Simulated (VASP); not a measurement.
The system is NdTe.

```xyz
2
Lattice="0.0000 3.1310 3.1310 3.1310 0.0000 3.1310 3.1310 3.1310 0.0000" Properties=species:S:1:pos:R:3 pbc="T T T"
Nd    0.0000    0.0000    0.0000
Te    3.1310    3.1310    3.1310
```

| Item | Value |
| --- | --- |
| Program | VASP 6.6.1 |
| Task | relaxation of cell and atoms |
| Functional | r2SCAN |
| Potentials or basis | VASP PAW PBE potentials, release 64 (Nd, Te) |
| Cutoff | 600 eV |
| k mesh | 7 × 7 × 7 |
| Occupations | gaussian, width 0.05 eV |
| Spin | collinear spin, ferromagnetic start |
| Starting moments | [3.0, 0.0] μB |

At the start: pressure 4.8 GPa; volume 30.69 Å³/atom.

Problem. How do energy, volume and symmetry change on relaxing?

Solution. Over 3 steps the energy falls by 37.8 meV/atom and the volume is 33.39 Å³/atom (+8.8 %); space group Fm-3m (No. 225, to 0.05 Å); moment 3.72 μB per cell.

The path:
```
step  energy change (eV)  largest force (eV/Å)  pressure (GPa)  volume (Å³)
   1              0.0000                0.0000            4.82        61.39
   2             -0.0545                0.0000           -2.06        69.97
   3             -0.0755                0.0000            0.08        66.78
```

Final structure:
```
Nd Te
1.0
     0.00000    3.22020    3.22020
     3.22020    0.00000    3.22020
     3.22020    3.22020    0.00000
Nd Te
1 1
Direct
  0.00000 0.00000 0.00000
  0.50000 0.50000 0.50000
```

Caveat: the magnetic or orbital state may not be the lowest; the PAW data sets were made with another functional, which shifts forces and pressure a little; without U or exact exchange the f levels are misplaced, which can close gaps and shift moments and volumes.

Time and hardware: the r2SCAN cell relaxation behind this (2 atoms in its input) took 21 min of wall time on one MPI rank of Intel Xeon Platinum 8175M (Skylake/Cascade Lake). Launch command: `mpirun -np 1 vasp_std > vasp.out`. The host was shared with other jobs, which can slow a run.
